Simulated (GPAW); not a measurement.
# Li2O (I4/mmm) in GPAW: further runs

Runs on Li2O. Level: PBE. Tasks: single point.

Program: GPAW 26.7.0. These are calculated values, not measurements. Logs are shortened: lines on timing, memory, paths and dates and some standing lists are left out, and cuts for length are marked. The log counts tension as positive stress, the text compression.

## Step 1: The structure

The structure is tetragonal, space group I4/mmm (No. 139). The conventional cell has a = 3.291 Å, b = 3.291 Å, c = 4.374 Å, α = 90.00°, β = 90.00°, γ = 90.00°. Around O (site symmetry 4/mmm) lie 8 Li at 1.98 Å. Li (site symmetry -4m2) has 4 O at 1.98 Å and 2 Li at 2.19 Å as nearest neighbours.

The cell comes from a database or a generator and needn't be the stable form of this composition.

## Step 2: Single point, PBE, 7.89 Å³/atom

File run.py:

```python
from ase.dft.bandgap import bandgap
from ase.io import read, write
from ase.units import Bohr, GPa
from gpaw import GPAW, PW
from gpaw.elf import elf_from_dft_calculation

atoms = read('Li2O.xyz')

calc = GPAW(mode=PW(800),
            xc='PBE',
            kpts={'size': (10, 10, 10), 'gamma': True},
            occupations={'name': 'fermi-dirac', 'width': 0.05},
            nbands=12,
            convergence={'density': 1e-05, 'energy': 1e-05},
            maxiter=150,
            txt='gpaw.txt')
atoms.calc = calc
energy = atoms.get_potential_energy()
forces = atoms.get_forces()
stress = atoms.get_stress()
calc.write('gs.gpw')
write('result.traj', atoms)
print(f'Energy: {energy:.6f} eV')
print('Forces (eV/A):')
print(forces.round(4))
print('Stress (GPa):', (stress / GPa).round(3))
print('Fermi level:', round(calc.get_fermi_level(), 4), 'eV')
print(f'Gap: {bandgap(calc)[0]:.4f} eV, direct: {bandgap(calc, direct=True)[0]:.4f} eV')

# fields on the real-space grid
write('density.cube', atoms, data=calc.get_pseudo_density() * Bohr**3)
write('potential.cube', atoms, data=calc.get_electrostatic_potential())
write('elf.cube', atoms, data=elf_from_dft_calculation(calc).data)
```

File Li2O.xyz:

```xyz
3
Lattice="0.0000000000 2.3268543819 2.3268543819 2.1872431190 0.0000000000 2.3268543819 2.1872431190 2.3268543819 0.0000000000" Properties=species:S:1:pos:R:3 pbc="T T T"
O      0.0000000000      0.0000000000      0.0000000000
Li     1.0936215595      1.1634271910      1.1634271910
Li     3.2808646785      3.4902815728      3.4902815728
```

Potentials or basis: GPAW PAW data sets (gpaw-data 1.2.1), pw.

On the command line:

```bash
> OMP_NUM_THREADS=1 python run.py
```

gpaw.txt:

```text
__  _  _
 | _ |_)|_||  |
 |__||  | ||/\| - 26.7.0

Input parameters:
  mode=PW(ecut=800.0),
  convergence={'density': 1e-05, 'energy': 1e-05},
  kpts=MonkhorstPack(size=(10, 10, 10), gamma=True),
  maxiter=150,
  nbands=12,
  occupations=Occupations(name='fermi-dirac', width=0.05),
  xc=XC(name='PBE')

Diagonalizing LCAO Hamiltonian
Converting LCAO to pw mode

                  Li

           Li

       O

Atoms  # Å, Bohr magnetons
|   | symbol |        x |        y |        z |    initial magnetic moments |
|---|--------|----------|----------|----------|-----------------------------|
| 0 |      O | 0.000000 | 0.000000 | 0.000000 | ( 0.0000,  0.0000,  0.0000) |
| 1 |     Li | 1.093622 | 1.163427 | 1.163427 | ( 0.0000,  0.0000,  0.0000) |
| 2 |     Li | 3.280865 | 3.490282 | 3.490282 | ( 0.0000,  0.0000,  0.0000) |

Unit cell  # Å
| periodic |        x |        y |        z |  lengths |    angles |
|----------|----------|----------|----------|----------|-----------|
|      yes | 0.000000 | 2.326854 | 2.326854 | 3.290669 | 62.023997 |
|      yes | 2.187243 | 0.000000 | 2.326854 | 3.193475 | 58.988002 |
|      yes | 2.187243 | 2.326854 | 0.000000 | 3.193475 | 58.988002 |

Number of symmetries: 16
Symmetry operations  # r_c * U_cc + t_c -> r_c
|    | kind |            matrix            |
|----|------|------------------------------|
|  0 |  σ   |  1, 0, 0,  1, 0,-1,  1,-1, 0 |
|  1 |  C2  |  1, 0, 0,  1,-1, 0,  1, 0,-1 |
|  2 |  E   |  1, 0, 0,  0, 1, 0,  0, 0, 1 |
|  3 |  σ   |  1, 0, 0,  0, 0, 1,  0, 1, 0 |
|  4 |  C2  |  0, 1,-1,  1, 0,-1,  0, 0,-1 |
|  5 |  σ   |  0, 1,-1,  0, 1, 0, -1, 1, 0 |
|  6 |  S4  |  0, 1,-1,  0, 0,-1,  1, 0,-1 |
|  7 |  C4  |  0, 1,-1, -1, 1, 0,  0, 1, 0 |
|  8 |  S4  |  0,-1, 1,  1,-1, 0,  0,-1, 0 |
|  9 |  C4  |  0,-1, 1,  0, 0, 1, -1, 0, 1 |
| 10 |  C2  |  0,-1, 1,  0,-1, 0,  1,-1, 0 |
| 11 |  σ   |  0,-1, 1, -1, 0, 1,  0, 0, 1 |
| 12 |  C2  | -1, 0, 0,  0, 0,-1,  0,-1, 0 |
| 13 |  i   | -1, 0, 0,  0,-1, 0,  0, 0,-1 |
| 14 |  σ   | -1, 0, 0, -1, 1, 0, -1, 0, 1 |
| 15 |  C2  | -1, 0, 0, -1, 0, 1, -1, 1, 0 |

BZ-sampling:
  Number of BZ points: 1000
  Number of IBZ points: 102

  Monkhorst-Pack size: [10, 10, 10]
  Monkhorst-Pack shift: [0.05, 0.05, 0.05]

K-points  # in reciprocal-cell coordinates
|     |                                coordinates |     weight |
|-----|--------------------------------------------|------------|
|   0 | (  0.00000000,   0.00000000,   0.00000000) | 0.00100000 |
|   1 | (  0.00000000,   0.10000000,   0.10000000) | 0.00200000 |
|   2 | (  0.00000000,   0.20000000,   0.20000000) | 0.00200000 |
|   3 | (  0.00000000,   0.30000000,   0.30000000) | 0.00200000 |
|   4 | (  0.00000000,   0.40000000,   0.40000000) | 0.00200000 |
|   5 | (  0.00000000,   0.50000000,   0.50000000) | 0.00100000 |
|   6 | (  0.10000000,   0.10000000,   0.00000000) | 0.00400000 |
|   7 | (  0.10000000,   0.10000000,   0.10000000) | 0.00800000 |
|   8 | (  0.10000000,   0.20000000,   0.10000000) | 0.00800000 |
|   9 | (  0.10000000,   0.20000000,   0.20000000) | 0.00800000 |
| ... |                                            |            |
| 101 | (  0.50000000,   0.50000000,   0.50000000) | 0.00400000 |

Plane wave coefficients: 1234
Cutoff: 800.0 eV

Spin-components: 1 (collinear spins)
Bands:           12
Projectors:      11
Spin-degeneracy: 2
Datatype:        complex128

Parallelization:
  kpt:    1
  domain: 1
  band:   1

Density:
  Valence electrons: 8.0
  Components: 1
  Grid points: [24 24 24]
  Charge: 0.0  # |e|

Potential:
  Grid points: [24 24 24]

species:
  O:
    name:    Oxygen
    Z:       8.0
    valence: 6
    core:    2
    charge:  0.0  # [|e|]
    compensation charges:
      type: gauss
      rc: 0.21  # [Å]
      lmax: 2
    cutoffs:
      filter: 1.17  # [Å]
      core: 0.83  # [Å]
    projectors
    | kind |    occ | energy [eV] | rcut [Å] |
    |------|--------|-------------|----------|
    |   2s |  2.000 |     -23.961 |    0.688 |
    |   2p |  4.000 |      -9.029 |    0.598 |
    |    s |        |       3.251 |    0.688 |
    |    p |        |      18.182 |    0.598 |
    |    d |        |       0.000 |    0.619 |

    Using partial waves for O as LCAO basis

  Li:
    name:    Lithium
    Z:       3.0
    valence: 1
    core:    2
    charge:  0.0  # [|e|]
    compensation charges:
      type: gauss
      rc: 0.33  # [Å]
      lmax: 2
    cutoffs:
      filter: 1.91  # [Å]
      core: 2.55  # [Å]
    projectors
    | kind |    occ | energy [eV] | rcut [Å] |
    |------|--------|-------------|----------|
    |   2s |  1.000 |      -2.874 |    1.058 |
    |   2p |  0.000 |      -1.090 |    1.058 |
    |    s |        |      24.337 |    1.058 |

    Using partial waves for Li as LCAO basis

Reference energy: -2446.427942  # eV

eigensolver:
  PPCG
  Converge bands: occupied
  niter=2

density mixing:
  MSR1-Mixer
  Pratt-step length: 0.05
  Maximum mixing coefficient: 0.75
  Old densities: 10
  SVD Regularization: 0.005
  Good broyden scale: 1.0
  Trust region scale: 1.0
  Backstep threshold: 4.0
  History deletion threshold: 6.0
  Fourier metric: weight=20.0, sigma=0.015

occupation numbers:
  Fermi-Dirac:
    width: 0.0500  # eV

poisson solver:
  ecut: 6400.0  # eV

xc functional:
  name: PBE with 2 nearest neighbor stencil

convergence criteria:
- Maximum integral of absolute [dens]ity change: 1e-05 electrons / valence electron
- Maximum [total energy] change in last 3 cyles: 1e-05 eV / valence electron
- Maximum integral of absolute [eigenst]ate change: 4e-08 eV^2 / valence electron
maximum number of iterations: 150

SCF iterations
|iter     | |      energy | eigst |  dens |
|---------|-|-------------|-------|-------|
|iter:   1| |  -15.226513 | -0.15 |       |
|iter:   2| |  -14.992347 | -2.58 | -0.76 |
|iter:   3| |  -14.356334 | -1.56 | -0.80 |
|iter:   4| |  -14.356440 | -3.07 | -1.25 |
|iter:   5| |  -14.364788 | -3.02 | -1.52 |
|iter:   6| |  -14.364891 | -5.64 | -2.64 |
|iter:   7| |  -14.364921 | -5.93 | -2.99 |
|iter:   8| |  -14.364921c| -8.43c| -4.27 |
|iter:   9| |  -14.364921c| -7.50c| -4.66 |
|iter:  10| |  -14.364921c| -8.71c| -5.99c|

Converged in 10 steps
Energy contributions relative to reference atoms: (reference = -2446.427942)

Energy contributions:
  Kinetic:          18.796839
  Coulomb:         -16.707145
  Zero:              0.238054
  External:          0.000000
  Xc:              -16.692669
  Entropy:          -0.000000
  Spinorbit:         0.000000
  ----------------------------
  Free energy:     -14.364921
  Extrapolated:    -14.364921

dipole moment: (-12.259697, -13.042230, -13.042230)  # |e|*Ang

Fermi level: 3.456
Eigenvalues  # (at kpt = [0.000, 0.000, 0.000])
| band index |      eig [eV] | occ [0-2] |
|------------|---------------|-----------|
|          0 |       -13.967 |     2.000 |
|          1 |         1.524 |     2.000 |
|          2 |         1.524 |     2.000 |
|          3 |         1.694 |     2.000 |
|          4 |         7.127 |     0.000 |
|          5 |        13.394 |     0.000 |
|          6 |        13.978 |     0.000 |
|          7 |        13.978 |     0.000 |
|          8 |        20.422 |     0.000 |
|          9 |        20.422 |     0.000 |
|         10 |        22.642 |     0.000 |
|         11 |        24.481 |     0.000 |

Gap: 4.819 eV
Transition (v -> c):
  (s=0, k=0, n=3, [0.00, 0.00, 0.00]) -> (s=0, k=5, n=4, [0.00, 0.50, 0.50])
Direct/indirect transitions are different
Direct gap: 5.433 eV
Transition at: (s=0, k=0, n=3, [0.00, 0.00, 0.00])

Forces  # eV/Ang
|       x |       y |        z |
|---------|---------|----------|
| 0.00000 | 0.00000 | -0.00000 |  # O    0
| 0.00000 | 0.00000 |  0.00000 |  # Li   1
| 0.00000 | 0.00000 |  0.00000 |  # Li   2

Stress tensor  # eV/Ang^3
|         x |         y |         z |
|-----------|-----------|-----------|
| -0.089722 | -0.000000 | -0.000000 |
| -0.000000 | -0.020550 | -0.000000 |
| -0.000000 | -0.000000 | -0.020550 |

# Writing to gs.gpw (mode='')
```

Run time: 32 s. Hardware: 1 thread of Arm Neoverse V2, shared host; peak memory 0.18 GiB.

Results:

```yaml
Free_energy: -14.3649 eV
Pressure: 7.0 GPa
Band_gap_on_the_k_mesh: 4.82 eV, indirect (least direct gap 5.43 eV)
```

Caveat: the data sets keep Ga 3d, Li 1s and Be 1s frozen, and some such compounds lay over 1.5 % in volume off other programs; the density grid can change from cell to cell, which puts small steps into energies and stress.

## Step 3: Single point, PBE, 8.06 Å³/atom

run.py, as its differences from that of step 2:

```diff
@@ -2,5 +2,4 @@
 from ase.io import read, write
-from ase.units import Bohr, GPa
+from ase.units import GPa
 from gpaw import GPAW, PW
-from gpaw.elf import elf_from_dft_calculation
 
@@ -28,6 +27 @@
 print(f'Gap: {bandgap(calc)[0]:.4f} eV, direct: {bandgap(calc, direct=True)[0]:.4f} eV')
-
-# fields on the real-space grid
-write('density.cube', atoms, data=calc.get_pseudo_density() * Bohr**3)
-write('potential.cube', atoms, data=calc.get_electrostatic_potential())
-write('elf.cube', atoms, data=elf_from_dft_calculation(calc).data)
```

File Li2O.xyz:

```xyz
3
Lattice="0.0000000000 2.3268543819 2.3268543819 2.2337802066 0.0000000000 2.3268543819 2.2337802066 2.3268543819 0.0000000000" Properties=species:S:1:pos:R:3 pbc="T T T"
O      0.0000000000      0.0000000000      0.0000000000
Li     1.1168901033      1.1634271910      1.1634271910
Li     3.3506703099      3.4902815728      3.4902815728
```

Potentials or basis: GPAW PAW data sets (gpaw-data 1.2.1), pw.

On the command line:

```bash
> OMP_NUM_THREADS=1 python run.py
```

Wall time 32 s (1 thread of Arm Neoverse V2, shared host); peak memory 0.18 GiB.

The run converged. Its results:

```
Free energy            : -14.4031 eV
Pressure               : 4.9 GPa
Band gap on the k mesh : 4.85 eV, indirect (least direct gap 5.31 eV)
```

Caveat: the data sets keep Ga 3d, Li 1s and Be 1s frozen, and some such compounds lay over 1.5 % in volume off other programs; the density grid can change from cell to cell, which puts small steps into energies and stress.
